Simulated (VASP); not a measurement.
# RhO2 (P4_2/mnm) in VASP: a series of runs

The runs below take RhO2 through single point, relaxation of cell and atoms, with PBE.

Program: VASP 6.6.1. These are calculated values, not measurements. Logs are shortened: lines on timing, memory, paths and dates and some standing lists are left out, and cuts for length are marked.

## (1) Starting point

Symmetry: P4_2/mnm, No. 136, tetragonal system. The conventional cell has a = 4.524 Å, b = 4.524 Å, c = 3.109 Å, α = 90.00°, β = 90.00°, γ = 90.00°. Around Rh (site symmetry mmm) lie 6 O at 1.96 to 1.99 Å. O (site symmetry m2m) is surrounded by 3 Rh at 1.96 to 1.99 Å.

The cell comes from a database or a generator and needn't be the stable form of this composition.

## (2) Single point, PBE

Contents of INCAR:

```
SYSTEM = RhO2
  PREC = Accurate
  ENCUT = 520
  EDIFF = 1E-6
  ISMEAR = 0
  SIGMA = 0.1
  LREAL = .False.
  LASPH = .True.
  NELM = 100
  ALGO = Normal
  ISIF = 2
  LWAVE = .False.
  LCHARG = .True.
  GGA = PE
  LELF = .True.
  LVHAR = .True.
  NBANDS = 36
```

Contents of KPOINTS:

```
regular mesh
0
Gamma
  4 4 6
  0 0 0
```

Contents of POSCAR:

```
RhO2
1.0
    4.5242777863      0.0000000000      0.0000000000
    0.0000000000      4.5242777863      0.0000000000
    0.0000000000      0.0000000000      3.1094800006
Rh O
2 4
Direct
    0.0000000000      0.0000000000      0.0000000000
    0.5000000000      0.5000000000      0.5000000000
    0.3067928401      0.3067928401      0.0000000000
    0.1932071599      0.8067928401      0.5000000000
    0.8067928401      0.1932071599      0.5000000000
    0.6932071599      0.6932071599      0.0000000000
```

Potentials or basis: VASP PAW PBE potentials, release 64 (Rh_pv, O).

Launch:

```
cat potpaw_PBE.64/Rh_pv/POTCAR potpaw_PBE.64/O/POTCAR > POTCAR
mpirun -np 1 vasp_std > vasp.out
```

OUTCAR:

```text
SYSTEM = RhO2
   PREC = Accurate
   ENCUT = 520
   EDIFF = 1E-6
   ISMEAR = 0
   LREAL = .False.
   LASPH = .True.
   NELM = 100
   ISIF = 2
   GGA = PE

 ion  position               nearest neighbor table
   1  0.000  0.000  0.000-   3 1.96   6 1.96   5 1.99   4 1.99   4 1.99   5 1.99
   2  0.500  0.500  0.500-   4 1.96   5 1.96   3 1.99   6 1.99   3 1.99   6 1.99
   3  0.307  0.307  0.000-   1 1.96   2 1.99   2 1.99
   4  0.193  0.807  0.500-   2 1.96   1 1.99   1 1.99
   5  0.807  0.193  0.500-   2 1.96   1 1.99   1 1.99
   6  0.693  0.693  0.000-   1 1.96   2 1.99   2 1.99

  LATTYP: Found a simple tetragonal cell.
 ALAT       =     4.5242777863
 C/A-ratio  =     0.6872875954

  Lattice vectors:

 A1 = (   4.5242777863,   0.0000000000,   0.0000000000)
 A2 = (   0.0000000000,   4.5242777863,   0.0000000000)
 A3 = (   0.0000000000,   0.0000000000,   3.1094800006)

Analysis of symmetry for initial positions (statically):
=====================================================================
 Subroutine PRICEL returns:
 Original cell was already a primitive cell.

 Routine SETGRP: Setting up the symmetry group for a
 simple tetragonal supercell.

 Subroutine GETGRP returns: Found 16 space group operations
 (whereof  8 operations were pure point group operations)
 out of a pool of 16 trial point group operations.

The static configuration has the point symmetry D_2h.
 The point group associated with its full space group is D_4h.

Analysis of symmetry for dynamics (positions and initial velocities):
=====================================================================
 Subroutine PRICEL returns:
 Original cell was already a primitive cell.

 Routine SETGRP: Setting up the symmetry group for a
 simple tetragonal supercell.

 Subroutine GETGRP returns: Found 16 space group operations
 (whereof  8 operations were pure point group operations)
 out of a pool of 16 trial point group operations.

The dynamic configuration has the point symmetry D_2h.
 The point group associated with its full space group is D_4h.

 Subroutine INISYM returns: Found 16 space group operations
 (whereof  8 operations are pure point group operations),
 and found     1 'primitive' translations

----------------------------------------------------------------------------------------

                                     Primitive cell

  volume of cell :      63.6482

  direct lattice vectors                    reciprocal lattice vectors
     4.524277786  0.000000000  0.000000000     0.221029753  0.000000000  0.000000000
     0.000000000  4.524277786  0.000000000     0.000000000  0.221029753  0.000000000
     0.000000000  0.000000000  3.109480001     0.000000000  0.000000000  0.321597180

  length of vectors
     4.524277786  4.524277786  3.109480001     0.221029753  0.221029753  0.321597180

  position of ions in fractional coordinates (direct lattice)
     0.000000000  0.000000000  0.000000000
     0.500000000  0.500000000  0.500000000
     0.306792840  0.306792840  0.000000000
     0.193207160  0.806792840  0.500000000
     0.806792840  0.193207160  0.500000000
     0.693207160  0.693207160  0.000000000

  ion indices of the primitive-cell ions
   primitive index   ion index
                 1           1
                 2           2
                 3           3
                 4           4
                 5           5
                 6           6

----------------------------------------------------------------------------------------

 KPOINTS: regular mesh

Automatic generation of k-mesh.
 Grid dimensions read from file:
 generate k-points for:    4    4    6

 Generating k-lattice:

  Cartesian coordinates                     Fractional coordinates (reciprocal lattice)
     0.055257438  0.000000000  0.000000000     0.250000000  0.000000000  0.000000000
     0.000000000  0.055257438  0.000000000     0.000000000  0.250000000  0.000000000
     0.000000000  0.000000000  0.053599530     0.000000000  0.000000000  0.166666667

  Length of vectors
     0.055257438  0.055257438  0.053599530

  Shift w.r.t. Gamma in fractional coordinates (k-lattice)
     0.000000000  0.000000000  0.000000000

 Subroutine IBZKPT returns following result:
 ===========================================

 Found     24 irreducible k-points:

 Following reciprocal coordinates:
            Coordinates               Weight
  0.000000  0.000000  0.000000      1.000000
  0.250000  0.000000  0.000000      4.000000
  0.500000  0.000000  0.000000      2.000000
  0.250000  0.250000  0.000000      4.000000
  0.500000  0.250000  0.000000      4.000000
  0.500000  0.500000  0.000000      1.000000
[... 16 lines left out ...]
  0.500000  0.250000  0.500000      4.000000
  0.500000  0.500000  0.500000      1.000000
   k-points           NKPTS =     24   k-points in BZ     NKDIM =     24   number of bands    NBANDS=     36
   number of dos      NEDOS =    301   number of ions     NIONS =      6
   total plane-waves  NPLWV =  31104
   dimension x,y,z NGX =    36 NGY =   36 NGZ =   24
   dimension x,y,z NGXF=    72 NGYF=   72 NGZF=   48
   ions per type =               2   4
   NGX,Y,Z   is equivalent  to a cutoff of  13.23, 13.23, 12.83 a.u.
   NGXF,Y,Z  is equivalent  to a cutoff of  26.46, 26.46, 25.66 a.u.
 SYSTEM =  RhO2
   PREC   = accura    normal or accurate (medium, high low for compatibility)
   ISTART =      0    job   : 0-new  1-cont  2-samecut
   ICHARG =      2    charge: 1-file 2-atom 10-const
   ISPIN  =      1    spin polarized calculation?
   LNONCOLLINEAR =      F non collinear calculations
   LSORBIT =      F    spin-orbit coupling
   LASPH  =      T    aspherical Exc in radial PAW
   ENCUT  =  520.0 eV  38.22 Ry    6.18 a.u.   8.41  8.41  5.78*2*pi/ulx,y,z
   NELM   =    100;   NELMIN=  2; NELMDL= -5     # of ELM steps
   EDIFF  = 0.1E-05   stopping-criterion for ELM
   LREAL  =      F    real-space projection
   EDIFFG = 0.1E-04   stopping-criterion for IOM
   NSW    =      0    number of steps for IOM
   IBRION =     -1    ionic relax: 0-MD 1-quasi-New 2-CG
   NFREE  =      0    steps in history (QN), initial steepest desc. (CG)
   ISIF   =      2    stress and relaxation
   ISYM   =      2    0-nonsym 1-usesym 2-fastsym
   POTIM  = 0.5000    time-step for ionic-motion
   TEBEG  =    0.0;   TEEND  =   0.0 temperature during run
   PSTRESS=    0.0 pullay stress
   NELECT =      54.0000    total number of electrons
   NUPDOWN=      -1.0000    fix difference up-down
   EMIN   =  10.00;   EMAX   =-10.00  energy-range for DOS
   EFERMI =   0.00;   METHOD = LEGACY
   ISMEAR =     0;   SIGMA  =   0.10  broadening in eV -4-tet -1-fermi 0-gaus
   EFERMI_NEDOS =   21; number of points for ismear=-14 and -15
   IALGO  =     38    algorithm
   IMIX   =      4    mixing-type and parameters
     AMIX     =   0.40;   BMIX     =  1.00
     AMIX_MAG =   1.60;   BMIX_MAG =  1.00
  volume/ion in A,a.u.               =      10.61        71.59
  Fermi-wavevector in a.u.,A,eV,Ry     =   1.549806  2.928709 32.679812  2.401898
  Thomas-Fermi vector in A             =   2.654560
   LORBIT       =      0    0 simple, 1 ext, 2 COOP (PROOUT), +10 PAW based schemes
   GGA     = PE    functional components
   LHFCALC =     F    Hartree Fock is set to
   AEXX    =    0.0000 exact exchange contribution
   IVDW    =     0    specifies the selected vdW correction
   LEPSILON=     F    determine dielectric tensor
   LRPA    =     F    only Hartree local field effects (RPA)
 non-spin polarized calculation
 Gauss-broadening in eV      SIGMA  =   0.10
  energy-cutoff  :      520.00
  volume of cell :       63.65
 maximum number of plane-waves:      1728
 NGX is ok and might be reduce to    36
   NGX = 17   NGY = 17   NGZ = 11

 number of electron      54.0000007 magnetization

 Free energy of the ion-electron system (eV)
  ---------------------------------------------------
  ext. energy  EPLUGINS =         0.00000000
  ---------------------------------------------------
  free energy    TOTEN  =       -39.32762312 eV

  energy without entropy =      -39.30657849  energy(sigma->0) =      -39.31710081

 E-fermi :   6.2697     XC(G=0): -11.9554

 val. band max:        6.1958989935   @ k =   0.5000   0.2500   0.3333
 cond. band min:       6.2703651553   @ k =   0.5000   0.5000   0.1667
 fundamental gap:      0.0744661618
 Fermi energy:         6.2697166692

 k-point     1 :       0.0000    0.0000    0.0000
  band No.  band energies     occupation
      1     -41.5482      2.00000
      2     -41.5482      2.00000
      3     -41.4023      2.00000
      4     -41.3892      2.00000
      5     -41.3292      2.00000
      6     -41.3292      2.00000
[... 28 lines left out ...]
     35      16.0639      0.00000
     36      19.9829      0.00000

 k-point     2 :       0.2500    0.0000    0.0000
  band No.  band energies     occupation
      1     -41.5474      2.00000
      2     -41.5474      2.00000
      3     -41.4004      2.00000
      4     -41.3911      2.00000
      5     -41.3303      2.00000
      6     -41.3302      2.00000
[... 28 lines left out ...]
     35      16.4896      0.00000
     36      19.2020      0.00000

 k-point     3 :       0.5000    0.0000    0.0000
  band No.  band energies     occupation
      1     -41.5466      2.00000
      2     -41.5466      2.00000
      3     -41.3957      2.00000
      4     -41.3957      2.00000
      5     -41.3313      2.00000
      6     -41.3313      2.00000
[... 28 lines left out ...]
     35      17.7632      0.00000
     36      17.7632      0.00000
[... 742 lines left out ...]
 k-point    23 :       0.5000    0.2500    0.5000
  band No.  band energies     occupation
      1     -41.5427      2.00000
      2     -41.5427      2.00000
      3     -41.5040      2.00000
      4     -41.5040      2.00000
      5     -41.3136      2.00000
      6     -41.3136      2.00000
[... 28 lines left out ...]
     35      18.2192      0.00000
     36      18.2192      0.00000

 k-point    24 :       0.5000    0.5000    0.5000
  band No.  band energies     occupation
      1     -41.5395      2.00000
      2     -41.5395      2.00000
      3     -41.5072      2.00000
      4     -41.5072      2.00000
      5     -41.3138      2.00000
      6     -41.3138      2.00000
[... 28 lines left out ...]
     35      18.5307      0.00000
     36      18.5309      0.00000

------------------------ aborting loop because EDIFF is reached ----------------------------------------

  FORCE on cell =-STRESS in cart. coord.  units (eV):
  Direction    XX          YY          ZZ          XY          YZ          ZX
  --------------------------------------------------------------------------------------
  -------------------------------------------------------------------------------------
  Total        0.1646207      0.1646207      0.2074148      0.0000000      0.0000000      0.0000000
  in kB        4.1438947      4.1438947      5.2211247      0.0000000      0.0000000      0.0000000
  external PRESSURE =       4.5029714 kB  Pullay stress =       0.0000000 kB

 VOLUME and BASIS-vectors are now :
 -----------------------------------------------------------------------------
  energy-cutoff  :      520.00
  volume of cell :       63.65
      direct lattice vectors                 reciprocal lattice vectors
     4.524277786  0.000000000  0.000000000     0.221029753  0.000000000  0.000000000
     0.000000000  4.524277786  0.000000000     0.000000000  0.221029753  0.000000000
     0.000000000  0.000000000  3.109480001     0.000000000  0.000000000  0.321597180

 POSITION                                       TOTAL-FORCE (eV/Angst)
 -----------------------------------------------------------------------------------
      0.00000      0.00000      0.00000         0.000000      0.000000      0.000000
      2.26214      2.26214      1.55474         0.000000      0.000000      0.000000
      1.38802      1.38802      0.00000        -0.000370     -0.000370      0.000000
      0.87412      3.65015      1.55474         0.000370     -0.000370      0.000000
      3.65015      0.87412      1.55474        -0.000370      0.000370     -0.000000
      3.13626      3.13626      0.00000         0.000370      0.000370     -0.000000
 -----------------------------------------------------------------------------------
    total drift:                                0.000000      0.000000     -0.000000

  FREE ENERGIE OF THE ION-ELECTRON SYSTEM (eV)
  ---------------------------------------------------
  free  energy   TOTEN  =       -39.3276231208 eV

  energy  without entropy=      -39.3065784905  energy(sigma->0) =      -39.31710081
```

Run time: 26 s. Hardware: 1 thread of Intel Xeon Platinum 8488C (Sapphire Rapids), shared host; peak memory 0.19 GiB.

Results:

* Free energy: -39.3276 eV
* Pressure: 0.5 GPa
* Band gap on the k mesh: none (metal or under the smearing width)

Stress tensor (GPa, compression positive):
```
0.41 0.00 0.00
0.00 0.41 0.00
0.00 0.00 0.52
```

## (3) Relaxation of cell and atoms, PBE

This run uses another cell than the first one, of 10.37 Å³/atom, 0.978 times its volume.

Contents of INCAR:

```
SYSTEM = RhO2
  ALGO = Normal
  EDIFF = 1E-7
  EDIFFG = -0.04
  ENCUT = 600
  GGA = PE
  IBRION = 2
  ISIF = 3
  ISMEAR = 0
  LASPH = .TRUE.
  LCHARG = .FALSE.
  LREAL = .FALSE.
  LWAVE = .FALSE.
  NELM = 100
  NSW = 90
  PREC = Accurate
  SIGMA = 0.1
```

Contents of KPOINTS:

```
k-points
0
G
  4 4 6
  0 0 0
```

Contents of POSCAR:

```
RhO2
1.0
    4.4873170900      0.0000000000      0.0000000000
    0.0000000000      4.4873170900      0.0000000000
    0.0000000000      0.0000000000      3.0899689200
Rh O
2 4
Direct
    0.0000000000      0.0000000000      0.0000000000
    0.5000000000      0.5000000000      0.5000000000
    0.3067261900      0.3067261900      0.0000000000
    0.1932738300      0.8067261600      0.5000000000
    0.8067261600      0.1932738300      0.5000000000
    0.6932738400      0.6932738400      0.0000000000
```

Potentials or basis: VASP PAW PBE potentials, release 64 (Rh_pv, O).

Launch:

```
cat potpaw_PBE.64/Rh_pv/POTCAR potpaw_PBE.64/O/POTCAR > POTCAR
mpirun -np 1 vasp_std > vasp.out
```

Wall time 1.7 min (1 thread of Intel Xeon Platinum 8488C (Sapphire Rapids), shared host); peak memory 0.21 GiB.

Results (log left out):

| Property | Result |
| --- | --- |
| Free energy | -39.3307 eV |
| Relaxed volume | 10.61 Å³/atom |
| Relaxed cell | a = 4.525 Å, b = 4.525 Å, c = 3.110 Å, α = 90.00°, β = 90.00°, γ = 90.00° |
| Space group after relaxing (to 0.05 Å) | P4_2/mnm (No. 136) |
| Energy gained by relaxing | 4.3 meV/atom |
| Ionic steps | 5 |
| Pressure after relaxing | 0.1 GPa |
| Largest force after relaxing | 0.035 eV/Å |
| Band gap on the k mesh | none (metal or under the smearing width) |

Forces in eV/Å, atoms in the order of the input:
```
Rh   0.000  0.000  0.000
Rh   0.000  0.000  0.000
O   -0.025 -0.025  0.000
O    0.025 -0.025  0.000
O   -0.025  0.025  0.000
O    0.025  0.025  0.000
```

Stress tensor (GPa, compression positive):
```
-0.03  0.00  0.00
 0.00 -0.03  0.00
 0.00  0.00  0.22
```

Step by step:
```csv
step,energy change (eV),largest force (eV/Å),pressure (GPa),volume (Å³)
1,0.0000,0.0159,5.86,62.22
2,0.0239,0.1348,-7.21,65.70
3,-0.0253,0.0530,-0.01,63.64
4,-0.0253,0.0517,0.12,63.61
5,-0.0258,0.0353,0.05,63.68
```

Final structure:
```xyz
6
Lattice="4.5248 0.0000 0.0000 0.0000 4.5248 0.0000 0.0000 0.0000 3.1102" Properties=species:S:1:pos:R:3 pbc="T T T"
Rh    0.0000    0.0000    0.0000
Rh    2.2624    2.2624    1.5551
O     1.3892    1.3892    0.0000
O     0.8732    3.6516    1.5551
O     3.6516    0.8732    1.5551
O     3.1356    3.1356    3.1102
```

Levels at points of the mesh, in eV from the Fermi level:
| k point | band 23 | band 24 | band 25 | band 26 | band 27 | band 28 | band 29 | band 30 | band 31 | band 32 |
| --- | --- | --- | --- | --- | --- | --- | --- | --- | --- | --- |
| (0.00, 0.00, 0.00) | -2.34 | -1.98 | -1.98 | -1.79 | -1.37 | 0.22 | 0.83 | 3.46 | 3.46 | 4.68 |
| (0.50, 0.00, 0.00) | -1.36 | -1.36 | -1.18 | -1.18 | -0.32 | -0.32 | 2.93 | 2.93 | 3.02 | 3.02 |
| (0.50, 0.50, 0.00) | -2.38 | -2.38 | -2.31 | -2.31 | 0.26 | 0.26 | 2.27 | 2.27 | 3.45 | 3.45 |
| (0.00, 0.00, 0.50) | -1.79 | -1.79 | -0.68 | -0.68 | 0.25 | 0.25 | 1.93 | 1.93 | 2.10 | 2.10 |
| (0.50, 0.00, 0.50) | -2.44 | -2.44 | -1.76 | -1.76 | 0.39 | 0.39 | 0.65 | 0.65 | 3.92 | 3.92 |
| (0.50, 0.50, 0.50) | -1.74 | -1.74 | -0.96 | -0.96 | -0.47 | -0.47 | 1.92 | 1.92 | 2.61 | 2.61 |
